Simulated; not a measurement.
A crystal relaxed with r2SCAN in a plane-wave code has space group Imma (No. 74) and a = 7.311 Å, b = 7.384 Å, c = 10.416 Å.

| atom | site | x | y | z |
| --- | --- | --- | --- | --- |
| Xx | 4e | 0.0000 | 0.7500 | 0.8726 |
| Nb | 4b | 0.5000 | 0.5000 | 0.0000 |
| W | 4d | 0.7500 | 0.2500 | 0.7500 |
| O | 4e | 0.0000 | 0.2500 | 0.8075 |
| O | 4e | 0.5000 | 0.7500 | 0.9373 |
| O | 16j | 0.6895 | 0.9312 | 0.1277 |

r2SCAN gives an indirect gap of 3.14 eV, from k = (1/3, -0.344, 0.344) to Γ; the least direct gap is 3.39 eV at Y₀. With HSE06 the valence top lies at k = (1/3, -0.344, 0.344) and the conduction bottom at Γ, 4.08 eV higher; the smallest vertical gap, at Y₀, is 4.35 eV. Meshes: r2SCAN 6×6×6, HSE06 4×4×4. r2SCAN's ε∞ is 5.2 along all three axes, to this precision.

Q: Which element is Xx?
A. Cs
B. H
C. Rb
D. Li

A: A. Xx is Cs: CsNbWO₆ (Imma) from a database structure. Around Cs lie 18 O at 3.23–3.75 Å; around Nb lie 6 O at 1.96–1.99 Å; around W lie 6 O at 1.90–1.92 Å; around O lie 2 W at 1.92 Å and 3 Cs at 3.33–3.75 Å; around O lie 2 Nb at 1.96 Å and 3 Cs at 3.23–3.72 Å; around O lie 1 W at 1.90 Å and 1 Nb at 1.99 Å and 3 Cs at 3.27–3.74 Å.

No spin polarisation and no zero-point or thermal motion.

Spin-orbit coupling is left out, which matters wherever the heavy atoms make up the band edges.

Where an edge lies off the special points, it is a point of the mesh or the k point where a search put PBE's edge or least direct gap, reused for the other functionals, whose own edges may lie a little apart.

Coordinates of k points refer to the reciprocal vectors of the primitive cell of the runs.

For a response run the program warns that the ground state's bands aren't all converged, so ε∞ carries an extra error.

Time and hardware: 7 timed runs behind this (inputs of 18 atoms) took 42 s to 4.9 min of wall time each (median 63 s), on one NVIDIA H100 GPU, with 4 threads of AMD EPYC 7R13 (Zen 3). Of these: PBE relaxation, 42 s; r2SCAN single point, 43 s; PBE band structure, 46 s; r2SCAN relaxation, 63 s; HSE06 single point, 4.9 min. Each time covers all that its run computed. The hosts were shared, and the program was a development build.
